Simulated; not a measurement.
A run of the program:

File input.yaml:

```yaml
crystal:
  lattice:
    - [5.9514, 0.0, 0.0]
    - [0.0, 6.6743, 0.0]
    - [0.0, 0.0, 3.179]
  atoms:
    - { symbol: Sb, position: [0.3188, 0.859, 0.5] }
    - { symbol: Sb, position: [0.6812, 0.141, 0.5] }
    - { symbol: Sb, position: [0.8188, 0.641, 0.0] }
    - { symbol: Sb, position: [0.1812, 0.359, 0.0] }
    - { symbol: Ru, position: [0.5, 0.5, 0.5] }
    - { symbol: Ru, position: [0.0, 0.0, 0.0] }
hamiltonian:
  xc: pbesol
  pseudopotentials: { kind: paw }
  hubbard: { sites: [{ species: Ru, l: d, u_eff: 5.0 }] }
kpoints:
  mp_grid: { grid: [5, 4, 8] }
scf:
  occupations: { method: fermi_dirac, width: 0.05 }
  n_extra_bands: 15
output:
  forces: true
  stress: true
  eigenvalues: true
  dos: { projected: true, de: 0.05, nscf_kmesh: { grid: [8, 6, 12] } }
  write_density: true
  write_potential: true
  elf: true
  volumetric_format: npy
```

Potentials or basis: built-in PAW.

The run is started by

```bash
$ dft run input.yaml --threads 2 --pin off --max-ram 5632MiB --backend cpu --events-out ev --progress --plain --runs-dir out
```

Hardware: 2 threads of Arm Neoverse V2 (shared host).

Problem. How long does it take, and how much memory?

Solution. Run time: 44 s on 2 threads of Arm Neoverse V2, with other jobs on the host, peak memory 1.2 GiB. Counts: scf iterations 10, plane waves 2471, k points 45, bands 61.
